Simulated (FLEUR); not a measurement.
**PrAg under changes of volume**

One of the cells (27.005 Å³/atom); the others are scaled copies at fixed shape and fractional positions:

```
Pr Ag
1.0
     3.78000    0.00000    0.00000
     0.00000    3.78000    0.00000
     0.00000    0.00000    3.78000
Pr Ag
1 1
Cartesian
  1.8900 1.8900 1.8900
  0.0000 0.0000 0.0000
```

| Property | Result |
| --- | --- |
| Program | FLEUR MaX-R8.1 (later development tree) |
| Functional | PBE |
| Potentials or basis | all-electron |
| Basis | FLAPW |
| Kmax | 4.1 1/bohr |
| k mesh | 7 × 7 × 7 |
| Occupations | fermi-dirac, width 0.05 eV |
| Spin | collinear spin, ferromagnetic start |
| Starting moments | [2.001, 0.0] μB |

| volume (Å³/atom) | energy over the lowest point (meV/atom) | moment (μB per cell) |
| --- | --- | --- |
| 25.385 | 4.08 | 2.58 |
| 25.925 | 0.27 | 2.59 |
| 26.465 | 0.00 | 2.59 |
| 27.005 | 2.93 | 2.59 |
| 27.545 | 8.62 | 2.60 |
| 28.085 | 16.83 | 2.61 |
| 28.625 | ? | ? |

Task: What does the run at 28.625 Å³/atom give?

Result: Energy over the lowest point 27.20 meV/atom; moment 2.63 μB per cell.

Worked out: A Birch-Murnaghan fit of order 3 (a polynomial in V^(-2/3)) to the other rows has its minimum at 26.23 Å³/atom with B0 = V·E''(V) = 48 GPa and B' = 4.8. It gives 27.24 meV/atom at 28.625 Å³/atom, against the run's 27.20. A straight line through the other rows of the moment, of slope 0.00952 μB per Å³/atom, extrapolates to 2.61 μB, against the run's 2.63.

Energies are extrapolated to zero smearing.

Caveats: the magnetic or orbital state may not be the lowest; without U or exact exchange the f levels are misplaced, which can close gaps and shift moments and volumes.

Cost: 7 timed runs behind this (PBE equation of state; inputs of 2 atoms) took 2.8 to 3.2 min of wall time each (median 2.9 min), on one thread of Arm Neoverse V2. Launch command: `inpgen -f crystal.txt -profile fastHighL; fleur_MPI`. The hosts were shared with other jobs.
